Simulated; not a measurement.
The system is Cs2InAgCl6.

```
CELL_PARAMETERS angstrom
0.00000 5.23450 5.23450
5.23450 0.00000 5.23450
5.23450 5.23450 0.00000
ATOMIC_POSITIONS crystal
Cs 0.75000 0.75000 0.75000
Cs 0.25000 0.25000 0.25000
In 0.00000 0.00000 0.00000
Ag 0.50000 0.50000 0.50000
Cl 0.76021 0.76021 0.23979
Cl 0.23979 0.23979 0.76021
Cl 0.76021 0.23979 0.76021
Cl 0.23979 0.76021 0.76021
Cl 0.23979 0.76021 0.23979
Cl 0.76021 0.23979 0.23979
```

Base run:

| Quantity | Value |
| --- | --- |
| Program | unnamed code |
| Functional | PBEsol |
| Potentials or basis | built-in PAW |
| Cutoff | 420 eV (not typed: the program's choice for these potentials) |
| k mesh | 4 × 4 × 4 |
| Occupations | fermi-dirac, width 0.05 eV |
| Spin | no spin polarisation |
| Hubbard terms | Ag d U = 6 eV |

Its results: band gap on the k mesh 1.73 eV, direct; pressure -0.1 GPa; largest force 0.172 eV/Å.

The run is repeated on the same cell with these changes: hubbard terms from Ag d U = 6 eV to none; hubbard projectors from ortho-atomic (the default) to none. What comes out?

Band gap on the k mesh 1.04 eV, direct; pressure -0.3 GPa; largest force 0.322 eV/Å.

The U term pushes filled and empty states of the shell apart.

Caveats: spin-orbit coupling is left out, which moves the levels of the heavy elements; the PAW data sets come from PBE, with cores solved anew for the run's functional, which leaves a small shift of forces and pressure.

Wall times with 10 atoms in the input: PBEsol single point, 3.1 s; PBEsol+U single point, 4.5 s. They ran on 4 threads of Arm Neoverse V1. Launch command: `dft run input.yaml --threads 4 --pin off --max-ram 11264MiB --backend cpu --events-out ev --progress --plain --runs-dir out`. Each time covers all that its run computed. The hosts were shared, and the program was a development build.
